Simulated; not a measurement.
# CdBr$_{2}$: enthalpy under pressure, worked through

These are results of DFT PBEsol, scalar-relativistic, plane waves, PAW, not measurements. Settings: 420 eV cutoff, 9×9×9 k-mesh, Gaussian smearing of 0.02 eV, no spin polarisation.

Starting point, cell and atoms relaxed:

```xyz
3
Lattice="1.9847 1.1459 6.5697 -1.9847 1.1459 6.5697 0.0000 -2.2917 6.5697" Properties=species:S:1:pos:R:3 pbc="T T T"
Cd    0.0000    0.0000    0.0000
Br    0.0000    0.0000    5.0162
Br    0.0000    0.0000   14.6930
```

Cell and atoms were relaxed at each target pressure within the start's symmetry (R-3m), at zero temperature; other phases can be more stable under pressure. H = E + PV with P the target; E is the free energy at the smearing used, whose derivative the pressure is, per atom and counted from zero pressure.

| P (GPa) | V (Å³/atom) | E − E0 (meV) | H − H0 (meV) |
| --- | --- | --- | --- |
| 0 | 29.882 | 0.0 | 0.0 |
| 3 | 25.795 | 26.6 | 509.6 |
| 8 | 23.371 | 105.3 | 1272.3 |
| 15 | 21.412 | 242.7 | 2247.3 |
| 30 | 18.903 | 584.2 | 4123.7 |
| 60 | 16.173 | 1323.9 | 7380.4 |

Task: Thermodynamics gives dH/dP = V along a relaxed path. Integrate V over P by the trapezoid rule and compare with the computed enthalpies.

Result: With 1 eV/Å³ = 160.22 GPa, each step adds the mean volume times ΔP / 160.22:
```
P (GPa)  ∫V dP (meV) H − H0 (meV) difference (meV)
      3        521.3         509.6              11.7
      8       1288.4        1272.3              16.2
     15       2266.7        2247.3              19.4
     30       4153.9        4123.7              30.2
     60       7437.8        7380.4              57.4
```

V(P) curves upward, so the trapezoid rule runs high; integrating a smooth curve through the same points puts that excess at about 56.9 meV at 60 GPa, against the 57.4 meV found.

Task: At 60 GPa, how much of the enthalpy change is stored energy and how much is the PV term?

Result: E rises by 1324 meV/atom and PV is 60 × 16.173 / 160.22 = 6057 meV/atom, so PV makes 82 % of ΔH. So between rival structures at high pressure a small difference in volume can outweigh the difference in energy: 1 % of this volume is worth 60.6 meV/atom at this pressure.

Task: What bulk modulus do the lowest pressures give?

Result: From the pressures that the runs reached, 0.00 GPa (29.882 Å³) and 2.97 GPa (25.795 Å³), B = −ΔP/Δln V = 2.97 / 0.1471 = 20 GPa, a mean over that range. Where layers or molecules are held by dispersion forces, this functional describes the zero-pressure volume and B poorly.

Task: The gap is 2.855 eV at 0.00 GPa and 2.675 eV at 2.97 GPa. What pressure coefficient and volume deformation potential follow?

Result: dE_g/dP = -60.6 meV/GPa, and a_V = dE_g/d ln V = −B dE_g/dP = 1.22 eV. A gap that closes or barely moves under pressure is usual where the conduction edge lies away from the zone centre, has d character, or where the bands broaden faster than they shift. If the edges move to other points of the zone within the range, this is a mean of two slopes. Gaps are Kohn–Sham gaps over the whole zone.

Cost: 11 of the runs behind this (inputs of 3 atoms) took 9.8 to 46 s of wall time each (median 37 s), on 1 to 2 threads of Arm Neoverse V1 (where recorded). For example: PBEsol cell relaxation, 39 s on 2 threads. Launch command of the longest: `dft run input.yaml --threads 1 --pin off --max-ram 1331MiB --backend cpu --events-out ev --progress --plain --runs-dir out`. Some hosts were shared with other jobs. The program was a development build.
